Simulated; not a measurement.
# Response of N to small distortions

```
CELL_PARAMETERS angstrom
2.51947 0.00000 0.00000
-1.25974 2.18193 0.00000
0.00000 0.00000 2.44600
ATOMIC_POSITIONS crystal
N 0.66667 0.33333 0.25000
N 0.33333 0.66667 0.75000
```

Atom numbers follow the list: N1, N2.

The conventional cell has a = 2.519 Å, b = 2.519 Å, c = 2.446 Å, α = 90.00°, β = 90.00°, γ = 120.00°. N (atom 1) is surrounded by 6 N at 1.90 Å.

Structure from Materials Project entry mp-1061298 (possibly hypothetical), not relaxed further.

Level of theory: DFT, r2SCAN, all-electron LAPW, scalar-relativistic.

Settings: a Γ-centred 16×16×15 k mesh, Fermi–Dirac smearing of 0.05 eV, basis error target 1 meV/atom, no spin polarisation.

The unchanged cell is at 6.47 GPa.

In a metal, stresses and small energies carry noise from the k mesh.

x, y and z are the Cartesian axes of the cell as listed; fractional coordinates follow a strain, and an engineering shear is twice the off-diagonal strain component.

**Question.** One change gave: energy change under 1 meV/atom; stress change (xx, yy, zz, yz, xz, xy) -6.50, -6.50, 19.04, 0.00, 0.00, 0.00 GPa, compression positive. Which change was it?
A. z strained by -2 % at fixed volume
B. atom 2 (N) moved by (0.0566, 0.0566, 0.0000) Å
C. xy engineering shear strain of -2 %

**Answer.** A. For xy engineering shear strain of -2 %: energy change under 1 meV/atom; stress change (xx, yy, zz, yz, xz, xy) 0.21, 0.15, -0.21, 0.00, 0.00, 0.59 GPa, compression positive; change of the force on N1 (0.224, 0.000, 0.000) eV/Å. For atom 2 (N) moved by (0.0566, 0.0566, 0.0000) Å: energy change -6 meV/atom; stress change (xx, yy, zz, yz, xz, xy) 8.03, -7.38, -1.06, 0.00, 0.00, 7.13 GPa, compression positive; change of the force on N2 (0.050, 0.291, 0.000) eV/Å.

**Question.** What force constant does this one finite step give for N2 along its displacement (all its periodic images move with it)?

**Answer.** k = −ΔF·u/|u|² = -3.01 eV/Å², so the force pushes the atom further, a sign of instability along this zone-centre pattern.

Timing: 4 timed runs behind this (inputs of 2 atoms) took 14 to 74 s of wall time each, on one thread (processor not recorded). The program was a development build.
